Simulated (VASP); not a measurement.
# BP, self-consistent run: which settings are enough?

BP, Imm2 (no. 44), 2 atoms in the cell. LDA; PAW potentials P, B (LDA set). VASP 6.6.1. The cell is changed on purpose: last atom moved by 0.04 Å along z, cell strained by +1.0% along z.

Wanted: energy within 2 meV/atom; forces within 0.01 eV/Å.

What the run is for: forces.

Caution: the series after EDIFF ran at its loose choice, so their scatter is partly unfinished convergence.

POSCAR:
```
BP
1.0
    0.0000000000      2.2690000000      2.2916900000
    2.2690000000      0.0000000000      2.2916900000
    2.2690000000      2.2690000000      0.0000000000
P B
1 1
Direct
    0.7500000000      0.7500000000      0.7500000000
    0.0088144600      0.0088144600     -0.0088144600
```

The series start from Plane-wave cutoff (eV): 420; k-point mesh: 8 × 8 × 8; Precision mode (PREC): Accurate; Electronic threshold (eV): 1e-6; Bands in all (NBANDS): 14; Electronic algorithm: ALGO=Normal; Delay and inner steps: defaults; Use of symmetry (ISYM): defaults. Each series keeps the choices made before it, and each single choice may use up half of a tolerance.

## Plane-wave cutoff (eV)

| Plane-wave cutoff (eV) | Energy less reference (meV/atom) | Forces, largest deviation (eV/Å) | SCF iterations | Time (s) |
|---|---|---|---|---|
| 260 | 33.9 | 0.010 | 12 | 13 |
| 320 | 5.6 | 0.001 | 12 | 25 |
| 370 | 1.7 | 0.000 | 12 | 29 |
| 420 | 1.3 | 0.000 | 11 | 25 |
| 480 | 1.3 | 0.001 | 11 | 31 |
| 560 | 0.6 | 0.000 | 11 | 50 |
| 670 (reference) | 0.0 | 0.000 | 11 | 62 |

Chosen: 560, the loosest value from which every tighter one stays within half of the tolerance.

## k-point mesh

| k-point mesh | Energy less reference (meV/atom) | Forces, largest deviation (eV/Å) | SCF iterations | Time (s) |
|---|---|---|---|---|
| 3 × 3 × 3 | 313.1 | 0.086 | 12 | 8.1 |
| 4 × 4 × 4 | 86.1 | 0.029 | 11 | 11 |
| 5 × 5 × 5 | 26.5 | 0.010 | 11 | 18 |
| 7 × 7 × 7 | 3.1 | 0.001 | 11 | 35 |
| 8 × 8 × 8 | 1.1 | 0.001 | 11 | 50 |
| 10 × 10 × 10 | 0.2 | 0.000 | 11 | 79 |
| 13 × 13 × 13 | 0.0 | 0.000 | 11 | 194 |
| 16 × 16 × 16 (reference) | 0.0 | 0.000 | 11 | 350 |

Chosen: 10 × 10 × 10.

## Precision mode (PREC)

| Precision mode (PREC) | Energy less reference (meV/atom) | Forces, largest deviation (eV/Å) | SCF iterations | Time (s) |
|---|---|---|---|---|
| SingleN | 0.1 | 0.000 | 11 | 35 |
| Normal | 0.0 | 0.000 | 11 | 46 |
| Accurate (reference) | 0.0 | 0.000 | 11 | 79 |

Chosen: SingleN.

## Electronic threshold (eV)

| Electronic threshold (eV) | Energy less reference (meV/atom) | Forces, largest deviation (eV/Å) | SCF iterations | Time (s) |
|---|---|---|---|---|
| 0.001 | 0.0 | 0.000 | 9 | 38 |
| 0.0001 | 0.0 | 0.000 | 9 | 32 |
| 1e-5 | 0.0 | 0.000 | 11 | 43 |
| 1e-6 | 0.0 | 0.000 | 11 | 35 |
| 1e-7 | 0.0 | 0.000 | 12 | 50 |
| 1e-8 (reference) | 0.0 | 0.000 | 14 | 52 |

Chosen: 0.001.

## Bands in all (NBANDS)

| Bands in all (NBANDS) | Energy less reference (meV/atom) | Forces, largest deviation (eV/Å) | SCF iterations | Time (s) |
|---|---|---|---|---|
| 5 | 0.0 | 0.000 | 9 | 15 |
| 6 | 0.0 | 0.000 | 9 | 15 |
| 8 | 0.0 | 0.000 | 9 | 23 |
| 10 | 0.0 | 0.001 | 9 | 26 |
| 14 | 0.0 | 0.000 | 9 | 38 |
| 24 (reference) | 0.0 | 0.000 | 9 | 52 |

Chosen: 5.

## Electronic algorithm

| Electronic algorithm | Energy less reference (meV/atom) | Forces, largest deviation (eV/Å) | SCF iterations | Time (s) |
|---|---|---|---|---|
| ALGO=Normal | 0.0 | 0.000 | 9 | 15 |
| ALGO=Fast | 0.0 | 0.001 | 11 | 21 |
| ALGO=VeryFast | 0.0 | 0.001 | 16 | 22 |
| ALGO=All ISEARCH=1 | 0.0 | 0.000 | 11 | 18 |
| ALGO=All ISEARCH=0 | 0.0 | 0.000 | 11 | 16 |
| ALGO=Damped TIME=0.4 | 0.1 | 0.001 | 17 | 22 |
| ALGO=Damped TIME=0.1 | 0.5 | 0.000 | 26 | 29 |

Chosen: ALGO=Normal; no other choice that stays within half of the tolerance saves 30 % of the time.

## Delay and inner steps

| Delay and inner steps | Energy less reference (meV/atom) | Forces, largest deviation (eV/Å) | SCF iterations | Time (s) |
|---|---|---|---|---|
| defaults | 0.0 | 0.000 | 9 | 15 |
| NELMDL=-2 | 0.0 | 0.001 | 6 | 15 |
| NELMDL=-8 | 0.0 | 0.000 | 12 | 21 |
| NELMDL=-12 | 0.0 | 0.000 | 16 | 21 |
| NRMM=2 | 0.0 | 0.000 | 9 | 14 |
| NRMM=6 | 0.0 | 0.000 | 9 | 18 |
| WEIMIN=0.001 | 0.0 | 0.000 | 9 | 13 |

Chosen: WEIMIN=0.001; it saves 2.1 s of 15.

## Use of symmetry (ISYM)

| Use of symmetry (ISYM) | Energy less reference (meV/atom) | Forces, largest deviation (eV/Å) | SCF iterations | Time (s) |
|---|---|---|---|---|
| defaults | 0.0 | 0.000 | 9 | 13 |
| ISYM=1 | 0.0 | 0.000 | 9 | 14 |
| ISYM=0 | 0.0 | 0.000 | 9 | 46 |
| ISYM=-1 | 0.0 | 0.000 | 9 | 69 |

Chosen: defaults.

## All choices together

| Input | Energy less reference (meV/atom) | Forces, largest deviation (eV/Å) |
|---|---|---|
| the program's defaults (naive) | 31.9 | 0.010 |
| chosen settings | 0.8 | 0.000 |
| reference settings throughout | 0.0 | 0.000 |

The tolerance is met.

Values of the reference run: Forces: 0, 0, 0.7315, 0, 0, -0.7315 eV/Å.

## The input

INCAR:
```
SYSTEM = BP
  GGA = CA
  ISMEAR = 0
  SIGMA = 0.03
  LWAVE = .FALSE.
  LCHARG = .FALSE.
  ISIF = 2
  PREC = SingleN
  LASPH = .TRUE.
  LREAL = .FALSE.
  ALGO = Normal
  EDIFF = 0.001
  NELM = 120
  GGA_COMPAT = .FALSE.
  ENCUT = 560
  EFERMI = MIDGAP
  NBANDS = 5
  WEIMIN = 0.001
```

KPOINTS:
```
Automatic mesh
0
Gamma
  10 10 10
  0 0 0
```

Commands:
```
cat potpaw_LDA.64/P/POTCAR potpaw_LDA.64/B/POTCAR > POTCAR
mpirun -np 1 vasp_std > vasp.out
```

The chosen input took VASP 6.6.1 13 s on 1 core (AMD EPYC 7R43 (Zen 3)), a shared host.

## An input that fails: tetrahedra on too few k points

VASP's message: IBZKPT: tetrahedron method fails for NKPT<4. NKPT = 1.

k mesh: 8 × 8 × 8 becomes 1 × 1 × 1.

Changes against the starting input:
```
- ISMEAR = 0
- NELM = 120
+ ISMEAR = -5
+ NELM = 89
```
